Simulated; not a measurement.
The cell is the one relaxed in the Materials Project (mp-1018094), not relaxed further here; entries there can be hypothetical.

Input and log of a run on BaGaSnH: DFT, r2SCAN, all-electron LAPW, scalar-relativistic.

```yaml
crystal:
  lattice:
    - [4.6093440011, 0.0, 0.0]
    - [-2.3046720005, 3.9918089997, 0.0]
    - [0.0, 0.0, 5.398081]
  atoms:
    - { symbol: Ba, position: [0.3333333333, 0.6666666667, 0.99985] }
    - { symbol: Ga, position: [0.0, 0.0, 0.413294] }
    - { symbol: Sn, position: [0.6666666667, 0.3333333333, 0.540747] }
    - { symbol: H, position: [0.0, 0.0, 0.089808] }
kpoints:
  mp_grid: { grid: [9, 9, 7] }
  band_path:
    path:
      - [0.0, 0.0, 0.0]
      - [0.5, 0.0, 0.0]
      - [0.3333333333, 0.3333333333, 0.0]
      - [0.0, 0.0, 0.0]
      - [0.0, 0.0, 0.5]
      - [0.5, 0.0, 0.5]
      - [0.3333333333, 0.3333333333, 0.5]
      - [0.0, 0.0, 0.5]
      - [0.5, 0.0, 0.5]
    npoints: 8
scf:
  occupations: { method: fermi_dirac, width: 0.05 }
hamiltonian:
  xc: r2scan
  pseudopotentials: { kind: all_electron, lapw: { basis_error: 0.001 } }
output:
  forces: true
  stress: true
  eigenvalues: true
  populations: true
  dos: { projected: true, de: 0.2, e_range: [-14, 8] }
```

Output:

```
Ba: projections on atomic orbitals take those of the free atom 1s2 2s2 2p6 3s2 3p6 3d10 4s2 4p6 4d10 5s2 5p6 6s2, of charge +0.00 (hamiltonian.pseudopotentials.projection_atoms)
Ga: projections on atomic orbitals take those of the free atom 1s2 2s2 2p6 3s2 3p6 3d10 4s2 4p1, of charge +0.00 (hamiltonian.pseudopotentials.projection_atoms)
Sn: projections on atomic orbitals take those of the free atom 1s2 2s2 2p6 3s2 3p6 3d10 4s2 4p6 4d10 5s2 5p2, of charge +0.00 (hamiltonian.pseudopotentials.projection_atoms)
H: projections on atomic orbitals take those of the free atom 1s1, of charge +0.00 (hamiltonian.pseudopotentials.projection_atoms)
LAPW: plane waves up to 9.732 Å⁻¹, error target 1.0e-3 eV per atom; small_component_spin mean_spin; H in spheres of 0.578 Å, 1 of its electrons in bands, Dirac shells []; Ga in spheres of 1.168 Å, 21 of its electrons in bands, Dirac shells []; Sn in spheres of 1.215 Å, 32 of its electrons in bands, Dirac shells []; Ba in spheres of 1.215 Å, 28 of its electrons in bands, Dirac shells []
Engine: dft
Pseudopotentials: kind: all_electron
Pseudopotential: Ba, LAPW, valence charge 28, Koelling and Harmon's equation, gaussian nucleus
Pseudopotential: Ga, LAPW, valence charge 21, Koelling and Harmon's equation, gaussian nucleus
Pseudopotential: Sn, LAPW, valence charge 32, Koelling and Harmon's equation, gaussian nucleus
Pseudopotential: H, LAPW, valence charge 1, Koelling and Harmon's equation, gaussian nucleus
Functional definition: r2SCAN
  parameter k0 = 0.174
  parameter k1 = 0.065
  parameter a1 = 4.9479
  exchange = r2scan_x(k0 = k0, k1 = k1, a1 = a1)
  correlation = r2scan_c
Crystal: 4 atoms, lattice volume = 99.323 Å³
Basis set: ecut = 360.8420778050456 eV, 1523 PW (Γ), exchange–correlation at level 3
Bands: 50, of which v1, the nominal top of the filled ones, is band 41 counted from 1 (40 counted from 0)
Symmetry: 6 space group operations
Space group: P3m1 (ITA 156), of the structure as read, at distance tolerance 4.6e-5 Å
k-points: 69 of 567 (time reversal used)
Non-local potential: Ba, projectors of the file, none
Non-local potential: Ga, projectors of the file, none
Non-local potential: Sn, projectors of the file, none
Non-local potential: H, projectors of the file, none
Initial density: superposition of atomic densities (chi_scale 0.1, normalization cell, long waves kept (reshape's long-wave potential 0.00 eV rms))
Initial wavefunctions: plane waves of lowest kinetic energy (no species holds an atomic orbital)
Functional: x = r2scan, c = r2scan; τ floored in thin density (d = 2e-4 eV/Å³)
iter 1 solved again at ethr=1.30e-3 eV; its pass at ethr=1.00e-1 eV (dr2=1.07e0 eV) is discarded
SCF iter   1: F=—  HF=-442440.708947 eV  |F-HF|=—  |Δ(HF+E_count)|=         —  Δρ=2.91e-2  dr2=1.07e0  dr2_τ=1.15e-1  ethr=1.30e-3  ⟨swp⟩=2.0  Hψ=21575  notcnv=0
preconditioner: auto → Resta (q_TF=auto, 2.643 Å⁻¹)  ε∞=2.6  [insulator: Δε(μ)=0.396 eV  Ē_g=17.898 eV  σ=0.050 eV  W_gap=0.96  n_scr=22 (ndim 8)  ℏωp=22.4 eV  f_vac=0.000  D(μ)=0.01/eV (n_scr^D=0)  ε∞_Penn≈2.6]
SCF iter   2: F=—  HF=-442440.666879 eV  |F-HF|=—  |Δ(HF+E_count)|=   4.21e-2  Δρ=1.55e-2  dr2=3.22e-1  dr2_τ=1.48e-1  ethr=1.30e-3  ⟨swp⟩=3.0  Hψ=11175  notcnv=0
iter 3 solved again at ethr=1.96e-5 eV; its pass at ethr=3.93e-4 eV (dr2=1.60e-2 eV) is discarded
SCF iter   3: F=—  HF=-442440.685105 eV  |F-HF|=—  |Δ(HF+E_count)|=   1.82e-2  Δρ=3.75e-3  dr2=1.60e-2  dr2_τ=3.27e-1  ethr=1.96e-5  ⟨swp⟩=2.0  Hψ=17994  notcnv=0
SCF iter   4: F=—  HF=-442440.673602 eV  |F-HF|=—  |Δ(HF+E_count)|=         —  Δρ=1.86e-3  dr2=4.43e-3  dr2_τ=2.65e-2  ethr=1.95e-5  ⟨swp⟩=3.0  Hψ=10913  notcnv=0
the basis was enlarged: its passes take 870.0 KiB over the memory plan, 1 of 1 planned eigensolver slots
SCF iter   5: F=—  HF=-442440.673851 eV  |F-HF|=—  |Δ(HF+E_count)|=   2.49e-4  Δρ=7.94e-4  dr2=8.40e-4  dr2_τ=6.60e-3  ethr=5.40e-6  ⟨swp⟩=3.0  Hψ=10377  notcnv=0
SCF iter   6: F=—  HF=-442440.674013 eV  |F-HF|=—  |Δ(HF+E_count)|=   1.62e-4  Δρ=2.74e-4  dr2=9.16e-5  dr2_τ=1.04e-4  ethr=1.02e-6  ⟨swp⟩=3.0  Hψ=10506  notcnv=0
SCF iter   7: F=—  HF=-442440.674079 eV  |F-HF|=—  |Δ(HF+E_count)|=   6.53e-5  Δρ=6.76e-5  dr2=5.12e-6  dr2_τ=9.89e-5  ethr=1.12e-7  ⟨swp⟩=3.0  Hψ=10367  notcnv=0
SCF iter   8: F=—  HF=-442440.674082 eV  |F-HF|=—  |Δ(HF+E_count)|=   3.89e-6  Δρ=1.86e-5  dr2=4.59e-7  dr2_τ=4.43e-6  ethr=6.25e-9  ⟨swp⟩=3.0  Hψ=10433  notcnv=0
SCF iter   9: F=—  HF=-442440.674083 eV  |F-HF|=—  |Δ(HF+E_count)|=   2.05e-7  Δρ=5.25e-6  dr2=3.49e-8  dr2_τ=1.09e-7  ethr=5.59e-10  ⟨swp⟩=3.0  Hψ=10487  notcnv=0
SCF iter  10: F=-442440.674083 eV  HF=-442440.674083 eV  |F-HF|=4.07e-10  |Δ(HF+E_count)|=   1.66e-8  Δρ=1.10e-6  dr2=1.72e-9  dr2_τ=4.22e-9  ethr=4.25e-11  ⟨swp⟩=3.0  Hψ=10357  notcnv=0
SCF 1 converged in 10 iterations: F = -442440.674083 eV  dr2 = 1.72e-9
NSCF: frozen V_eff on 65 k-points
SCF converged after 10 iterations
Free energy (F): -442440.674083 eV
Harris-Foulkes:  -442440.674083 eV  (|F-HF|=4.07e-10)
Internal energy: -442440.674049 eV  (E = F + TS)
E sigma→0 (E₀):  -442440.674066 eV
Entropy (-TS):   -0.000033 eV (-0.008 meV/atom)
Fermi energy:    10.754195 eV
--- Per-component energies (eV) ---
  E_band       = -8479.082494
  E_kinetic    = 466643.678210
  E_xc         = -12025.131645
  E_electrostatic = -897059.220614  (all electrons and nuclei)
  E_smearing   = -0.000033  (= −TS)
  E_closure    = 0.000000  (closes the sum)
  Σ components = -442440.674083   (vs F -442440.674083, Δ=0.00e0)
  Basis errors (estimates in eV, not in F): energy 6.9e-4 per atom: plane waves 6.5e-4 (3.9e-4 summed), levels above the bands 3.2e-52, relativity 1.4e-7, radial functions 4.3e-5, core shells 7.0e-8; eigenvalues (radial functions only) 9.8e-6; not estimated: angular momenta, meshes, grids; target (lapw.basis_error) 1.0e-3; muffin-tin radii H 0.578 Å, Ga 1.168 Å, Sn 1.215 Å, Ba 1.215 Å
--- Forces (eV/Å), atoms counted from 1 ---
  atom   1  Ba     0.00000000     0.00000000    -0.02684434
  atom   2  Ga    -0.00000000    -0.00000000    -0.07751973
  atom   3  Sn    -0.00000000     0.00000000    -0.04842154
  atom   4  H      0.00000000    -0.00000000     0.15276023
  max |Σ_I F_I| component: 2.54e-5 eV/Å
--- Stress (GPa, compression-positive) ---
       -1.294477       0.000000       0.000000
        0.000000      -1.294477      -0.000000
        0.000000      -0.000000      -0.784801
  P = ⅓ Tr σ = -1.1246 GPa (-11.246 kbar)
--- Band table (eV; the first three rows and the last of 69) ---
  k-point 0: bands = ["-461.2758", "-461.2758", "-461.2628", "-461.2628", "-461.2584", "-232.6638", "-168.3999", "-168.3894", "-168.3894", "-137.7289", "-121.6319", "-86.7577", "-86.7451", "-86.7451", "-76.3942", "-76.3942", "-76.3351", "-74.8653", "-74.8598", "-74.8598", "-74.8517", "-74.8517", "-18.3259", "-10.8523", "-10.8523", "-10.7744", "-10.7744", "-10.7592", "-4.7261", "-4.6698", "-4.6698", "-4.6361", "-4.6361", "-3.2594", "-3.0002", "-3.0002", "0.9904", "5.7371", "9.2639", "10.0207", "10.0207", "11.2246", "13.7676", "13.7676", "14.2210", "14.4996", "14.4996", "14.7598", "14.7598", "15.7283"]
  k-point 1: bands = ["-461.2758", "-461.2758", "-461.2628", "-461.2628", "-461.2584", "-232.6638", "-168.3999", "-168.3894", "-168.3894", "-137.7289", "-121.6319", "-86.7577", "-86.7451", "-86.7451", "-76.3942", "-76.3942", "-76.3351", "-74.8653", "-74.8598", "-74.8598", "-74.8517", "-74.8517", "-18.3255", "-10.8523", "-10.8523", "-10.7745", "-10.7745", "-10.7591", "-4.7256", "-4.6697", "-4.6697", "-4.6362", "-4.6362", "-3.2901", "-2.9992", "-2.9992", "1.0964", "5.5467", "9.3954", "10.0912", "10.0912", "11.2793", "13.2302", "13.2302", "13.9684", "14.2184", "14.2184", "15.4622", "15.4622", "15.6393"]
  k-point 2: bands = ["-461.2758", "-461.2758", "-461.2628", "-461.2628", "-461.2584", "-232.6638", "-168.3999", "-168.3894", "-168.3894", "-137.7289", "-121.6319", "-86.7577", "-86.7451", "-86.7451", "-76.3942", "-76.3942", "-76.3351", "-74.8653", "-74.8598", "-74.8598", "-74.8517", "-74.8517", "-18.3248", "-10.8523", "-10.8523", "-10.7747", "-10.7747", "-10.7587", "-4.7245", "-4.6693", "-4.6693", "-4.6366", "-4.6366", "-3.3563", "-2.9970", "-2.9970", "1.3527", "5.1250", "9.7363", "10.2774", "10.2774", "11.2797", "12.5984", "12.5984", "13.5311", "13.6627", "13.6627", "16.3972", "16.6707", "16.6707"]
  k-point 68: bands = ["-461.2758", "-461.2758", "-461.2628", "-461.2628", "-461.2584", "-232.6638", "-168.3999", "-168.3894", "-168.3894", "-137.7289", "-121.6319", "-86.7577", "-86.7451", "-86.7451", "-76.3942", "-76.3942", "-76.3351", "-74.8653", "-74.8598", "-74.8598", "-74.8517", "-74.8517", "-18.2988", "-10.8502", "-10.8495", "-10.7773", "-10.7747", "-10.7526", "-4.7152", "-4.6789", "-4.6596", "-4.6455", "-4.6324", "-3.3038", "-3.2165", "-3.2063", "3.4272", "3.4523", "6.8714", "8.0567", "9.6493", "13.6666", "14.0056", "14.2907", "14.9220", "14.9288", "15.3134", "16.5018", "17.0966", "17.1797"]
--- Löwdin populations: 4 sites ---
  site symbol       q [e]
     0     Ba     54.2126
     1     Ga     31.5534
     2     Sn     50.6674
     3      H      1.3098
  spilling = 0.001861 (of n_electrons = 138.000000)
```

Cost: the run behind this (4 atoms in its input) needed 4.8 min of wall time on one thread (processor not recorded). The program was a development build.
